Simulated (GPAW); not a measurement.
The system is SrNbO3.

```
CELL_PARAMETERS angstrom
4.06969 0.00000 0.00000
0.00000 4.06969 0.00000
0.00000 0.00000 4.06969
ATOMIC_POSITIONS crystal
Nb 0.00000 0.00000 0.00000
Sr 0.50000 0.50000 0.50000
O 0.50000 0.00000 0.00000
O 0.00000 0.00000 0.50000
O 0.00000 0.50000 0.00000
```

The cell comes from a database or a generator and needn't be the stable form of this composition.

| Property | Result |
| --- | --- |
| Program | GPAW 26.7.0 |
| Task | relaxation of cell and atoms |
| Functional | PBEsol |
| Dispersion | D3(BJ) |
| Potentials or basis | PAW data sets generated in the run's folder for this functional |
| Cutoff | 800 eV |
| Basis | pw |
| k mesh | 6 × 6 × 6 |
| Occupations | fermi-dirac, width 0.05 eV |
| Spin | no spin polarisation |

At the start: pressure -10.6 GPa; volume 13.48 Å³/atom.

Problem. Where does the relaxation end?

Solution. Over 4 steps the energy falls by 27.6 meV/atom and the volume is 12.68 Å³/atom (-6.0 %); space group Pm-3m (No. 221, to 0.05 Å).

Step by step:
```csv
step,energy change (eV),largest force (eV/Å),pressure (GPa),volume (Å³)
1,0.0000,0.0000,-10.58,67.40
2,-0.0317,0.0000,-9.42,66.89
3,-0.1372,0.0000,0.83,63.11
4,-0.1380,0.0000,-0.05,63.39
```

Final structure:
```
CELL_PARAMETERS angstrom
3.98727 0.00000 0.00000
0.00000 3.98727 0.00000
0.00000 0.00000 3.98727
ATOMIC_POSITIONS crystal
Nb 0.00000 0.00000 0.00000
Sr 0.50000 0.50000 0.50000
O 0.50000 0.00000 0.00000
O 0.00000 0.00000 0.50000
O 0.00000 0.50000 0.00000
```

Caveat: the real-space grid changes only in steps as the cell moves; an odd number of electrons without spin polarisation forces a metal; a magnetic or distorted state may lie lower; pairwise dispersion overbinds metals, which lowers pressure and volume.

Run time: the PBEsol+D3(BJ) cell relaxation behind this (5 atoms in its input) took 2.3 min of wall time on one thread of Arm Neoverse V2. The host was shared with other jobs, which can slow a run.
